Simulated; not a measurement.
Crystal: AlPt.

```
Pt Al
1.0
     3.09155    0.00000    0.00000
     0.00000    3.09155    0.00000
     0.00000    0.00000    3.09155
Pt Al
1 1
Direct
  0.50000 0.50000 0.50000
  0.00000 0.00000 0.00000
```

Measurements of this composition are mostly on another form, of space group No. 198.

A run of the program on this cell left the log below. Logs are shortened: lines on timing, memory, paths and dates and some standing lists are left out, and cuts for length are marked.

```text
Warning: RAYON_NUM_THREADS=2 ignored (pool sized by the plan → 2); use --threads N
Engine: dft, x86_64-unknown-linux-gnu
Pseudopotentials: kind: paw
Pseudopotential: Pt, paw, valence charge 18, recommended cutoff 420 eV (normal), Pt.paw
Pseudopotential: Al, paw, valence charge 3, recommended cutoff 420 eV (normal), Al.paw
Functional definition: PBE
  parameter kappa = 0.804
  parameter beta = 0.06672455060314922
  exchange = pbe_x(kappa = kappa, mu = beta*pi^2/3)
  correlation = pbe_c(beta = beta)
Crystal: 2 atoms, lattice volume = 29.548 Å³
Basis set: ecut = 420 eV, 587 PW (Γ), exchange–correlation on 48×48×48 points (8 copies of the dense FFT grid, shifted against one another)
Bands: 15, of which v1, the nominal top of the filled ones, is band 11 counted from 1 (10 counted from 0)
Symmetry: 48 space group operations
k-points: 35 of 512
Non-local potential: Pt, projectors of the file, l = 0: 3, l = 1: 2, l = 2: 2, l = 3: 1
Non-local potential: Al, projectors of the file, l = 0: 2, l = 1: 2, l = 2: 1
PAW form: soft (Blöchl's): semilocal exchange-correlation on the pseudo side does not see the compensation charge
PAW one-centre angular grid: Pt, 590 points (default); XC on 64 Gauss nodes
PAW one-centre angular grid: Al, 110 points (default); XC on 64 Gauss nodes
Initial density: superposition of atomic densities (neutral atoms: chi_scale 0, normalization atom), corrected by the library's trained network
Initial wavefunctions: pseudopotential atomic-orbital guess
Functional: x = pbe(κ = 0.804, μ = 0.2195149727645171), c = pbe(β = 0.06672455060314922)
SCF iter   1: F=—  HF=-13062.354402 eV  |F-HF|=—  |Δ(HF+E_count)|=         —  Δρ=1.63e-3  dr2=5.96e-4  ethr=1.77e-3  ⟨swp⟩=5.3  Hψ=2604  notcnv=0
preconditioner: auto → none  [metal: Δε(μ)=0.061 eV  Ē_g=10.242 eV  σ=0.050 eV  W_gap=0.28  n_scr=6 (ndim 8)  ℏωp=24.6 eV  f_vac=0.000  D(μ)=1.20/eV (n_scr^D=6)  sad-step TF]
SCF iter   2: F=—  HF=-13062.355366 eV  |F-HF|=—  |Δ(HF+E_count)|=   9.64e-4  Δρ=1.04e-3  dr2=3.22e-4  ethr=2.84e-6  ⟨swp⟩=2.2  Hψ=1042  notcnv=0
[... 21 lines left out ...]
E sigma→0 (E₀):  -13062.350862 eV
Entropy (-TS):   -0.009064 eV (-4.532 meV/atom)
Fermi energy:    16.891412 eV
--- Per-component energies (eV) ---
  E_band       = -219.427571
  E_kinetic    = 664.485073
  E_local      = -2151.479119  (includes V_loc(G=0)·N_el)
  E_nonlocal   = 208.582827
  E_hartree    = 843.046629
  E_xc         = -303.417293
  E_vxc        = -334.372466  (∫ρ·V_xc dr)
  E_paw        = -9921.495581  (= ΣΔE_a)
  E_vpaw       = -292.737320  (= ΣTr[D̂ρ^β])
  E_aug_tail   = 0.000200  (compensation charges beyond the density's cutoff)
  E_ewald      = -2402.069067
  E_smearing   = -0.009064  (= −TS)
  E_closure    = 0.000000  (closes the sum)
  Σ components = -13062.355394   (vs F -13062.355394, Δ=0.00e0)
--- Band table (eV; the first three rows and the last of 35) ---
  k-point 0: bands = ["-81.9374", "-36.1596", "-36.1596", "-36.1596", "5.3854", "11.3437", "11.3437", "14.2957", "14.2957", "14.2957", "20.7891", "20.7891", "20.7891", "25.9103", "25.9103"]
  k-point 1: bands = ["-81.9370", "-36.1708", "-36.1587", "-36.1587", "5.6700", "11.4219", "11.4368", "14.0331", "14.0331", "14.3236", "19.3426", "21.2916", "21.2916", "25.4067", "26.2728"]
  k-point 2: bands = ["-81.9363", "-36.1977", "-36.1566", "-36.1566", "6.4895", "11.4898", "11.6203", "13.4951", "13.4951", "14.3918", "17.2925", "22.5477", "22.5477", "24.3384", "26.6132"]
  k-point 34: bands = ["-81.9310", "-36.2210", "-36.2210", "-36.2210", "10.5143", "10.5143", "10.5143", "15.5889", "15.5889", "17.5179", "18.7301", "18.7301", "18.7301", "21.7502", "22.9110"]
--- Phonons (Γ-DFPT): 2 representative perturbations + reference (Σ response iterations 7) ---
  ASR residual: 2.377e-5 → 0.000e0 eV/Å²; symmetrization residual: 1.211e-6 eV/Å²
  ASR residual per site (eV/Å²): 2.38e-5 1.16e-5
  Γ frequencies (cm⁻¹): 0.00 0.00 0.00 207.98 207.98 207.98
--- Phonons (arbitrary-q DFPT): 4 irreducible q on the 2×2×2 mesh ---
  q = [0.0000, 0.0000, 0.0000] (star 1, of the zone-centre solve; hermiticity 6.42e-7, symmetrization 2.35e-13): -0.00 -0.00 0.00 207.98 207.98 207.98
  q = [0.0000, 0.0000, -0.5000] (star 3, 4 solved perturbations in 400 linear systems a pass and spin channel, the states on 125 of 512 k-point pairs; hermiticity 8.01e-14, symmetrization 3.17e-13): 46.93 46.93 115.88 234.14 234.14 329.56
  q = [0.0000, -0.5000, -0.5000] (star 3, 4 solved perturbations in 400 linear systems a pass and spin channel, the states on 125 of 512 k-point pairs; hermiticity 9.59e-7, symmetrization 3.75e-13): 38.74 61.20 61.20 204.59 269.03 269.03
  q = [-0.5000, -0.5000, -0.5000] (star 1, 2 solved perturbations on 75 of 512 k-point pairs; hermiticity 2.81e-13, symmetrization 1.04e-12): 60.64 60.64 60.64 274.19 274.19 274.19
  sum rule: each row above includes the acoustic sum rule's correction from the zone centre's row sums; it moved no ω² by more than (0.34 cm⁻¹)²
  mesh force constants: q→R imaginary residual 2.34e-17; ASR residual 2.377e-5 → 0.000e0 eV/Å²; symmetrization residual 4.441e-15 eV/Å²
  interpolated dispersion: 50 rows × 6 modes
  density of states and harmonic sums: on the 20×20×20 q-mesh, interpolated from the force constants of a 2×2×2 supercell (no non-analytic term)
  largest difference from the sums on the solved wave vectors: F 7.60e-2 eV, S 1.08e-4 and C_V 3.23e-5 eV/K
  zero-point energy: 0.058563 eV/cell   skipped modes (ω ≤ 0): 3   left out of the sums: 6.25e-5 of the cell's modes: C_V's classical limit lies that fraction below 3 k_B per atom; for a crystal, a wire or a layer, F and S can be off by more, and a phonons.interpolated_qmesh denser along its periods is the remedy for the sampling
```

Question: What input gives this log?

Answer: Phonons with PBE, no spin polarisation. The files as run (others can give the same):

input.yaml
```yaml
crystal:
  lattice:
    - [3.091546, 0.0, 0.0]
    - [0.0, 3.091546, 0.0]
    - [0.0, 0.0, 3.091546]
  atoms:
    - { symbol: Pt, position: [0.5, 0.5, 0.5] }
    - { symbol: Al, position: [0.0, 0.0, 0.0] }
hamiltonian:
  xc: pbe
  pseudopotentials: { kind: paw }
kpoints:
  mp_grid: { grid: [8, 8, 8] }
scf:
  occupations: { method: fermi_dirac, width: 0.05 }
phonons:
  method: dfpt
  qmesh: [2, 2, 2]
  temperatures: { t_max: 1000, t_step: 100 }
  qpath:
    path:
      - [[0.0, 0.0, 0.0], [0.0, 0.5, 0.0], [0.5, 0.5, 0.0], [0.0, 0.0, 0.0], [0.5, 0.5, 0.5], [0.0, 0.5, 0.0]]
      - [[0.5, 0.5, 0.0], [0.5, 0.5, 0.5]]
    npoints: 8
```

Potentials or basis: built-in PAW.
Run with:
```console
$ dft run input.yaml --threads 2 --pin off --max-ram 5632MiB --backend cpu --events-out ev --progress --plain --runs-dir out
```

Caveat: the q mesh is small, so phonon branches between its points and thermal values are rough.

The PBE phonon run behind this needed 18 s of wall time on 2 threads of AMD EPYC 7R13 (Zen 3), with a peak memory of 0.55 GiB. The host was shared, and the program was a development build.
